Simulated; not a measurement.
The system is BaTiO3.

```
CELL_PARAMETERS angstrom
2.82737 1.63238 2.31839
-2.82737 1.63238 2.31839
0.00000 -3.26476 2.31839
ATOMIC_POSITIONS crystal
Ba 0.00000 0.00000 0.00000
Ti 0.48450 0.48450 0.48450
O 0.50860 0.01750 0.50860
O 0.01750 0.50860 0.50860
O 0.50860 0.50860 0.01750
```

Program: an electronic-structure code. Alike in all runs: potentials or basis all-electron LAPW, scalar-relativistic; no spin polarisation; cell as given; k mesh 7 × 7 × 7; smearing fermi-dirac 0.05 eV.

Problem. Order these runs on this cell by their pressure, lowest first.
A. level r2SCAN; cutoff (eV) 408; basis error allowed 0.002 eV/atom
B. level PBEsol; cutoff (eV) 441; basis error allowed 0.001 eV/atom
C. level LDA; cutoff (eV) 408; basis error allowed 0.002 eV/atom

Solution. C (-5.9 GPa), B (-1.2 GPa), A (1.8 GPa).

Not every run made on this cell is shown here.

Cost: 3 timed runs behind this (inputs of 5 atoms) took 32 to 52 s of wall time each, on 4 threads of Intel Xeon Platinum 8375C (Ice Lake) or Intel Xeon at 2.5 GHz (Skylake/Cascade Lake). The hosts were shared, so the times are rough. The program was a development build.
